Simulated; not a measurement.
# SnS (Pnma): settings compared

The runs below take SnS through band structure, with LDA, PBEsol.

Everything below comes from runs of the program. Logs are shortened: lines on timing, memory, paths and dates and some standing lists are left out, and cuts for length are marked.

**Measured values to compare with.**

From “Linear dichroism of the optical properties of SnS and SnSe van der Waals crystals”, 2024, arxiv:2409.17412, for a bulk crystal of SnS: band gap 1.09 eV (indirect) at 300 K; band gap 1.16 eV (indirect) at 20 K.

The runs below are set against these values where they give the same quantity.

## Step 1: The crystal as given

It takes space group Pnma (No. 62, orthorhombic). The conventional cell has a = 11.200 Å, b = 3.987 Å, c = 4.334 Å, α = 90.00°, β = 90.00°, γ = 90.00°. Sn (site symmetry m) has 3 S at 2.63 to 2.67 Å as nearest neighbours. S (site symmetry m) has 3 Sn at 2.63 to 2.67 Å as nearest neighbours.

## Step 2: Band structure, LDA

Contents of input.yaml:

```yaml
crystal:
  lattice:
    - [11.2, 0.0, 0.0]
    - [0.0, 3.987, 0.0]
    - [0.0, 0.0, 4.334]
  atoms:
    - { symbol: Sn, position: [0.8806, 0.75, 0.8802] }
    - { symbol: Sn, position: [0.6194, 0.25, 0.3802] }
    - { symbol: Sn, position: [0.3806, 0.75, 0.6198] }
    - { symbol: Sn, position: [0.1194, 0.25, 0.1198] }
    - { symbol: S, position: [0.1492, 0.75, 0.5207] }
    - { symbol: S, position: [0.3508, 0.25, 0.0207] }
    - { symbol: S, position: [0.6492, 0.75, 0.9793] }
    - { symbol: S, position: [0.8508, 0.25, 0.4793] }
hamiltonian:
  xc: lda
  pseudopotentials: { kind: paw }
kpoints:
  mp_grid: { grid: [3, 7, 6] }
  band_path:
    path:
      - [[0.0, 0.0, 0.0], [0.0, 0.5, 0.0], [0.0, 0.5, 0.5], [0.0, 0.0, 0.5], [0.0, 0.0, 0.0], [0.5, 0.0, 0.0], [0.5, 0.5, 0.0], [0.5, 0.5, 0.5], [0.5, 0.0, 0.5], [0.5, 0.0, 0.0]]
      - [[0.0, 0.0, 0.5], [0.5, 0.0, 0.5]]
      - [[0.5, 0.5, 0.0], [0.0, 0.5, 0.0]]
      - [[0.0, 0.5, 0.5], [0.5, 0.5, 0.5]]
    npoints: 10
scf:
  occupations: { method: fermi_dirac, width: 0.05 }
  n_extra_bands: 20
output:
  forces: true
  stress: true
  eigenvalues: true
  fatbands: true
  write_density: true
  write_potential: true
  elf: true
  volumetric_format: npy
```

Potentials or basis: built-in PAW.

Run with:

```bash
> dft run input.yaml --threads 4 --pin off --max-ram 11264MiB --backend cpu --events-out ev --progress --plain --runs-dir out
```

Standard output:

```text
Warning: RAYON_NUM_THREADS=4 ignored (pool sized by the plan → 4); use --threads N
scf.n_extra_bands = 20 over 40 filled bands (N_el = 80.0): the run solves 60 bands
Engine: dft, x86_64-unknown-linux-gnu
Pseudopotentials: kind: paw
Pseudopotential: Sn, paw, valence charge 14, recommended cutoff 420 eV (normal), Sn.paw
Pseudopotential: S, paw, valence charge 6, recommended cutoff 420 eV (normal), S.paw
Functional definition: SPW92
  exchange = slater_x
  correlation = pw_c
Crystal: 8 atoms, lattice volume = 193.532 Å³
Basis set: ecut = 420 eV, 3783 PW (Γ)
Bands: 60, of which v1, the nominal top of the filled ones, is band 40 counted from 1 (39 counted from 0)
Symmetry: 8 space group operations
Space group: Pnma (ITA 62), of the structure as read, at distance tolerance 5.8e-5 Å
k-points: 32 of 126
Non-local potential: Sn, projectors of the file, l = 0: 2, l = 1: 2, l = 2: 2, l = 3: 2
Non-local potential: S, projectors of the file, l = 0: 2, l = 1: 2, l = 2: 2
PAW form: soft (Blöchl's): semilocal exchange-correlation on the pseudo side does not see the compensation charge
PAW frozen core: Sn, regenerated for the run's functional, and the local potential with it (the file was generated under x = pbe(κ = 0.804, μ = 0.2195149727645171), c = pbe(β = 0.06672455060314922))
PAW frozen core: S, regenerated for the run's functional, and the local potential with it (the file was generated under x = pbe(κ = 0.804, μ = 0.2195149727645171), c = pbe(β = 0.06672455060314922))
PAW one-centre angular grid: Sn, 590 points (default); XC on 64 Gauss nodes
PAW one-centre angular grid: S, 110 points (default); XC on 64 Gauss nodes
Initial density: superposition of atomic densities (neutral atoms: chi_scale 0, normalization atom), corrected by the library's trained network
Initial wavefunctions: pseudopotential atomic-orbital guess
Functional: x = slater, c = lda
SCF iter   1: F=—  HF=-27000.070896 eV  |F-HF|=—  |Δ(HF+E_count)|=         —  Δρ=7.22e-3  dr2=1.35e-1  ethr=1.77e-3  ⟨swp⟩=6.8  Hψ=8730  notcnv=0  defer=196
preconditioner: auto → Resta (q_TF=auto, 2.355 Å⁻¹)  ε∞=2.7  [insulator: Δε(μ)=0.886 eV  Ē_g=18.557 eV  σ=0.050 eV  W_gap=1.00  n_scr=48 (ndim 8)  ℏωp=23.9 eV  f_vac=0.000  D(μ)=0.00/eV (n_scr^D=0)  ε∞_Penn≈2.7]
SCF iter   2: F=—  HF=-27000.036807 eV  |F-HF|=—  |Δ(HF+E_count)|=   3.41e-2  Δρ=3.74e-3  dr2=3.71e-2  ethr=1.69e-4  ⟨swp⟩=2.0  Hψ=2402  notcnv=0  defer=336
SCF iter   3: F=—  HF=-27000.025805 eV  |F-HF|=—  |Δ(HF+E_count)|=   1.10e-2  Δρ=5.87e-4  dr2=1.31e-3  ethr=4.64e-5  ⟨swp⟩=2.1  Hψ=2004  notcnv=0  defer=336
SCF iter   4: F=—  HF=-27000.025484 eV  |F-HF|=—  |Δ(HF+E_count)|=   3.21e-4  Δρ=1.69e-4  dr2=6.42e-5  ethr=1.64e-6  ⟨swp⟩=2.3  Hψ=2793  notcnv=0  defer=336
SCF iter   5: F=—  HF=-27000.025449 eV  |F-HF|=—  |Δ(HF+E_count)|=   3.49e-5  Δρ=3.45e-5  dr2=2.36e-6  ethr=8.02e-8  ⟨swp⟩=2.0  Hψ=2830  notcnv=0  defer=336
SCF iter   6: F=—  HF=-27000.025448 eV  |F-HF|=—  |Δ(HF+E_count)|=   6.83e-7  Δρ=1.22e-5  dr2=4.00e-7  ethr=2.95e-9  ⟨swp⟩=2.0  Hψ=2832  notcnv=0  defer=336
SCF iter   7: F=-27000.025448 eV  HF=-27000.025448 eV  |F-HF|=1.86e-9  |Δ(HF+E_count)|=   1.53e-7  Δρ=2.29e-6  dr2=9.13e-9  ethr=1.25e-10  ⟨swp⟩=18.1  Hψ=16120  notcnv=0
SCF 1 converged in 7 iterations: F = -27000.025448 eV  dr2 = 9.13e-9
NSCF: frozen V_eff on 124 k-points
SCF converged after 7 iterations
Free energy (F): -27000.025448 eV
Harris-Foulkes:  -27000.025448 eV  (|F-HF|=1.86e-9)
Internal energy: -27000.025441 eV  (E = F + TS)
E sigma→0 (E₀):  -27000.025445 eV
Entropy (-TS):   -0.000007 eV (-0.001 meV/atom)
Fermi energy:    8.340041 eV
--- Per-component energies (eV) ---
  E_band       = -424.104833
  E_kinetic    = 1173.062990
  E_local      = -4325.599340  (includes V_loc(G=0)·N_el)
  E_nonlocal   = 5.161596
  E_hartree    = 2447.733259
  E_xc         = -1902.760102
  E_vxc        = -746.506911  (∫ρ·V_xc dr)
  E_paw        = -18244.465580  (= ΣΔE_a)
  E_vpaw       = -1425.690659  (= ΣTr[D̂ρ^β])
  E_aug_tail   = 0.000005  (compensation charges beyond the density's cutoff)
  E_ewald      = -6155.470652
  E_core_change = 2.312383  (= ΣΔE_core)
  E_smearing   = -0.000007  (= −TS)
  E_closure    = 0.000000  (closes the sum)
  Σ components = -27000.025448   (vs F -27000.025448, Δ=0.00e0)
--- Forces (eV/Å), atoms counted from 1 ---
  atom   1  Sn    -0.04862753     0.00000000    -0.04673784
  atom   2  Sn     0.04862753     0.00000000    -0.04673784
  atom   3  Sn    -0.04862753     0.00000000     0.04673784
  atom   4  Sn     0.04862753     0.00000000     0.04673784
  atom   5  S     -0.01622616     0.00000000    -0.02816490
  atom   6  S      0.01622616     0.00000000    -0.02816490
  atom   7  S     -0.01622616     0.00000000     0.02816490
  atom   8  S      0.01622616     0.00000000     0.02816490
  max |Σ_I F_I| component: 6.94e-18 eV/Å
--- Stress (GPa, compression-positive) ---
       -2.175508       0.000000       0.000000
        0.000000      -2.443524       0.000000
        0.000000       0.000000      -2.488852
  P = ⅓ Tr σ = -2.3693 GPa (-23.693 kbar)
--- Band table (eV; the first three rows and the last of 32) ---
  k-point 0: bands = ["-13.2051", "-13.1835", "-13.1813", "-13.1699", "-13.1684", "-13.1633", "-13.1628", "-13.1595", "-13.1573", "-13.1559", "-13.1541", "-13.1432", "-13.1386", "-13.1370", "-13.1117", "-13.1116", "-13.0988", "-13.0977", "-13.0952", "-13.0824", "-5.8331", "-5.5007", "-4.5450", "-4.0285", "0.6498", "1.7076", "2.3593", "3.2355", "3.2386", "4.3544", "4.4596", "4.5222", "4.8032", "4.8622", "5.5843", "5.8801", "6.1092", "6.7570", "7.1925", "7.4336", "8.8106", "10.8188", "10.8525", "10.9155", "11.2450", "11.6248", "12.0253", "12.8419", "12.9013", "13.1631", "13.5126", "14.1404", "14.2695", "14.4350", "14.7656", "15.1562", "15.1854", "16.1838", "16.4976", "16.5402"]
  k-point 1: bands = ["-13.2028", "-13.1824", "-13.1819", "-13.1702", "-13.1699", "-13.1660", "-13.1640", "-13.1580", "-13.1559", "-13.1546", "-13.1500", "-13.1435", "-13.1383", "-13.1355", "-13.1131", "-13.1092", "-13.0999", "-13.0994", "-13.0942", "-13.0832", "-5.7010", "-5.3781", "-4.5313", "-4.0697", "0.2557", "1.4519", "1.9151", "2.5984", "3.0776", "4.5522", "4.6260", "5.0100", "5.0577", "5.4955", "5.6704", "6.1440", "6.2379", "6.8618", "7.2677", "7.4354", "8.9802", "9.9806", "10.9068", "10.9487", "10.9867", "11.1087", "12.1827", "12.2962", "12.3251", "13.0452", "13.4358", "13.5210", "13.9435", "14.5477", "14.7026", "15.1478", "15.2723", "16.0442", "16.3389", "16.8932"]
  k-point 2: bands = ["-13.1968", "-13.1846", "-13.1794", "-13.1733", "-13.1714", "-13.1712", "-13.1649", "-13.1613", "-13.1512", "-13.1478", "-13.1448", "-13.1415", "-13.1386", "-13.1330", "-13.1126", "-13.1061", "-13.1042", "-13.1014", "-13.0917", "-13.0854", "-5.3425", "-5.0444", "-4.5925", "-4.2476", "-0.2280", "0.7276", "1.1070", "1.8641", "3.3837", "4.8018", "5.0718", "5.4001", "5.7882", "5.7930", "5.9395", "6.1275", "6.5492", "7.3717", "7.4348", "7.8257", "9.0474", "9.6743", "9.7307", "10.1334", "10.4275", "10.9290", "10.9400", "11.5535", "12.1433", "12.3394", "13.0768", "13.7885", "14.4038", "15.0074", "15.4688", "15.6571", "15.8463", "15.9088", "16.5833", "16.8420"]
  k-point 31: bands = ["-13.2015", "-13.2015", "-13.1957", "-13.1957", "-13.1619", "-13.1619", "-13.1557", "-13.1557", "-13.1470", "-13.1470", "-13.1435", "-13.1435", "-13.1217", "-13.1217", "-13.1160", "-13.1160", "-13.0944", "-13.0944", "-13.0875", "-13.0875", "-4.3146", "-4.3146", "-4.2385", "-4.2385", "0.9001", "0.9001", "1.2538", "1.2538", "3.0424", "3.0424", "3.4599", "3.4599", "4.0700", "4.0700", "4.5329", "4.5329", "5.9908", "5.9908", "6.5094", "6.5094", "10.3701", "10.3701", "10.9215", "10.9215", "12.3162", "12.3162", "12.4537", "12.4537", "14.1047", "14.1047", "14.2876", "14.2876", "14.5239", "14.5239", "15.4955", "15.4955", "17.3689", "17.3689", "18.1326", "18.1326"]
```

It took 26 s on 4 threads of Intel Xeon at 2.70GHz, shared host; peak memory 1.1 GiB.

Results:

```yaml
Free_energy: -27000.0254 eV
Pressure: -2.4 GPa
Largest_force: 0.067 eV/Å
Band_gap_on_the_k_mesh: 0.93 eV, indirect (least direct gap 0.98 eV)
Band_gap_along_the_path: 0.78 eV, indirect (least direct gap 0.89 eV)
```

Forces on the atoms (eV/Å):
```
Sn  -0.049  0.000 -0.047
Sn   0.049  0.000 -0.047
Sn  -0.049  0.000  0.047
Sn   0.049  0.000  0.047
S   -0.016  0.000 -0.028
S    0.016  0.000 -0.028
S   -0.016  0.000  0.028
S    0.016  0.000  0.028
```

Stress tensor (GPa, compression positive):
```
-2.18  0.00  0.00
 0.00 -2.44  0.00
 0.00  0.00 -2.49
```

Levels at the corners of the path, in eV from the valence-band top:
```csv
point,band 38,band 39,band 40,band 41,band 42,band 43
Γ,-1.18,-0.74,-0.50,0.88,2.88,2.92
X,-1.00,-0.92,-0.92,1.23,1.23,1.61
S,-2.38,-1.43,-1.43,2.77,2.77,2.98
Y,-0.96,-0.12,-0.12,1.44,1.44,1.94
Γ,-1.18,-0.74,-0.50,0.88,2.88,2.92
Z,-2.05,-0.58,-0.58,2.61,2.61,2.65
U,-1.08,-1.08,-1.08,1.60,1.60,1.60
R,-1.62,-1.62,-1.62,2.61,2.61,2.61
T,-0.73,-0.07,-0.07,1.40,1.40,1.89
Z,-2.05,-0.58,-0.58,2.61,2.61,2.65
Y,-0.96,-0.12,-0.12,1.44,1.44,1.94
T,-0.73,-0.07,-0.07,1.40,1.40,1.89
U,-1.08,-1.08,-1.08,1.60,1.60,1.60
X,-1.00,-0.92,-0.92,1.23,1.23,1.61
S,-2.38,-1.43,-1.43,2.77,2.77,2.98
R,-1.62,-1.62,-1.62,2.61,2.61,2.61
```

Caveat: the k mesh misses the band edges, so the gap on the mesh is wider than the one along the path; spin-orbit coupling is left out, which moves the levels of the heavy elements; the PAW data sets come from PBE, with cores solved anew for the run's functional, which leaves a small shift of forces and pressure.

## Step 3: Band structure, PBEsol

input.yaml: that of step 2 with these lines changed.

```diff
@@ -15,3 +15,3 @@
 hamiltonian:
-  xc: lda
+  xc: pbesol
   pseudopotentials: { kind: paw }
@@ -33,6 +33,2 @@
   eigenvalues: true
-  fatbands: true
-  write_density: true
-  write_potential: true
-  elf: true
-  volumetric_format: npy
+  fatbands: false
```

Potentials or basis: built-in PAW.

Run with:

```bash
> dft run input.yaml --threads 4 --pin off --max-ram 11264MiB --backend cpu --events-out ev --progress --plain --runs-dir out
```

Run time: 20 s. Hardware: 4 threads of Intel Xeon at 2.70GHz, shared host; peak memory 1 GiB.

The run converged. Its results:

| Property | Result |
| --- | --- |
| Free energy | -27342.5555 eV |
| Pressure | -0.8 GPa |
| Largest force | 0.068 eV/Å |
| Band gap on the k mesh | 0.89 eV, indirect (least direct gap 0.94 eV) |
| Band gap along the path | 0.74 eV, indirect (least direct gap 0.86 eV) |

Forces on the atoms (eV/Å):
```
Sn   0.036  0.000  0.021
Sn  -0.036  0.000  0.021
Sn   0.036  0.000 -0.021
Sn  -0.036  0.000 -0.021
S   -0.062  0.000  0.027
S    0.062  0.000  0.027
S   -0.062  0.000 -0.027
S    0.062  0.000 -0.027
```

Stress tensor (GPa, compression positive):
```
-0.62  0.00  0.00
 0.00 -0.85  0.00
 0.00  0.00 -0.95
```

Levels at the corners of the path, in eV from the valence-band top:
| point | band 37 | band 38 | band 39 | band 40 | band 41 | band 42 | band 43 | band 44 |
| --- | --- | --- | --- | --- | --- | --- | --- | --- |
| Γ | -1.90 | -1.21 | -0.80 | -0.54 | 0.86 | 2.83 | 2.87 | 2.97 |
| X | -1.04 | -1.04 | -0.94 | -0.94 | 1.19 | 1.19 | 1.61 | 1.61 |
| S | -2.43 | -2.43 | -1.48 | -1.48 | 2.75 | 2.75 | 2.95 | 2.95 |
| Y | -1.00 | -1.00 | -0.12 | -0.12 | 1.43 | 1.43 | 1.93 | 1.93 |
| Γ | -1.90 | -1.21 | -0.80 | -0.54 | 0.86 | 2.83 | 2.87 | 2.97 |
| Z | -2.12 | -2.12 | -0.63 | -0.63 | 2.57 | 2.57 | 2.64 | 2.64 |
| U | -1.11 | -1.11 | -1.11 | -1.11 | 1.58 | 1.58 | 1.58 | 1.58 |
| R | -1.67 | -1.67 | -1.67 | -1.67 | 2.57 | 2.57 | 2.57 | 2.57 |
| T | -0.78 | -0.78 | -0.07 | -0.07 | 1.39 | 1.39 | 1.87 | 1.87 |
| Z | -2.12 | -2.12 | -0.63 | -0.63 | 2.57 | 2.57 | 2.64 | 2.64 |
| Y | -1.00 | -1.00 | -0.12 | -0.12 | 1.43 | 1.43 | 1.93 | 1.93 |
| T | -0.78 | -0.78 | -0.07 | -0.07 | 1.39 | 1.39 | 1.87 | 1.87 |
| U | -1.11 | -1.11 | -1.11 | -1.11 | 1.58 | 1.58 | 1.58 | 1.58 |
| X | -1.04 | -1.04 | -0.94 | -0.94 | 1.19 | 1.19 | 1.61 | 1.61 |
| S | -2.43 | -2.43 | -1.48 | -1.48 | 2.75 | 2.75 | 2.95 | 2.95 |
| R | -1.67 | -1.67 | -1.67 | -1.67 | 2.57 | 2.57 | 2.57 | 2.57 |

Caveat: the k mesh misses the band edges, so the gap on the mesh is wider than the one along the path; spin-orbit coupling is left out, which moves the levels of the heavy elements; the PAW data sets come from PBE, with cores solved anew for the run's functional, which leaves a small shift of forces and pressure.

## Step 4: Comparison with measurements

Step 2. Against the measured gap of SnS, 1.09 eV (indirect; 300 K; “Linear dichroism of the optical properties of SnS and SnSe van der Waals crystals”, 2024, arxiv:2409.17412), the calculated 0.78 eV is off by -0.31 eV. 2 values of this kind are on record (1.09 to 1.16 eV); this one was drawn at random. Spin-orbit coupling on Sn is left out. The value is that of LDA, without temperature or zero-point motion. Semilocal functionals fall short of measured gaps as a rule.

Step 3. Measured gap of SnS: 1.16 eV (indirect; 20 K; “Linear dichroism of the optical properties of SnS and SnSe van der Waals crystals”, 2024, arxiv:2409.17412). This calculation gives 0.74 eV (-0.42 eV). 2 values of this kind are on record (1.09 to 1.16 eV); this one was drawn at random. Spin-orbit coupling on Sn is left out. The value is that of PBEsol, without temperature or zero-point motion. Semilocal functionals fall short of measured gaps as a rule.
